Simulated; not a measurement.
Runs of the program on TiNi. It takes space group Pm-3m (No. 221, cubic). Conventional cell: a = 2.988 Å, b = 2.988 Å, c = 2.988 Å, α = 90.00°, β = 90.00°, γ = 90.00°. Ni (site symmetry m-3m) has 8 Ti at 2.59 Å as nearest neighbours. Ti (site symmetry m-3m) has 8 Ni at 2.59 Å as nearest neighbours. The cell comes from a database or a generator and needn't be the stable form of this composition.

```csv
task,level,cell,cutoff (eV),points for each segment of the path,gap on the mesh (eV),pressure (GPa),moment (μB),relaxed volume (Å³/atom)
band structure,BLYP,as given,420,14,none,(b),0.00,-
relaxation of cell and atoms,revPBE,relaxed,420,-,-,0.0,0.00,13.91
relaxation of cell and atoms,BLYP+D4,relaxed,420,-,none,0.0,0.00,(c)
relaxation of cell and atoms,RPBE,relaxed,420,-,-,0.0,0.00,(a)
band structure,r2SCAN,as given,500,14,none,0.4,0.56,-
band structure,revPBE,as given,420,14,none,6.9,0.00,-
relaxation of cell and atoms,BLYP,relaxed,420,-,-,0.0,0.00,14.12
relaxation of cell and atoms,BLYP+D3(BJ),relaxed,420,-,-,0.0,0.00,12.78
```

Alike in all rows: potentials or basis built-in PAW; spin collinear, ferromagnetic start; k mesh 9 × 9 × 9; smearing fermi-dirac 0.05 eV.

Estimate the missing entries.

(a) 14.01; (b) 9.3; (c) 13.53.

Caveats: the PAW data sets come from PBE, with cores solved anew for the run's functional, which leaves a small shift of forces and pressure; the starting moments weren't kept (some runs); the plane-wave basis is chosen anew once the cell has moved, so the energies of steps on either side of that aren't comparable (some runs); pairwise dispersion overbinds metals, which lowers pressure and volume (some runs); the magnetic or orbital state may not be the lowest (some runs).

A gap of «none» marks a metal or a gap under the smearing width.

Runs at the PBE level aren't shown here.

Time and hardware: 8 timed runs behind this (inputs of 2 atoms) took 3.5 to 8.5 s of wall time each (median 5.2 s), on 2 threads of Intel Xeon 6975P-C (Granite Rapids) or Intel Xeon Platinum 8488C (Sapphire Rapids). Among them: revPBE band structure, 3.5 s; BLYP+D3(BJ) cell relaxation, 3.7 s; BLYP band structure, 4.2 s; revPBE cell relaxation, 6.3 s; r2SCAN band structure, 8.4 s; BLYP cell relaxation, 8.5 s. This isn't a like-for-like benchmark. The hosts were shared with other jobs. The program was a development build.
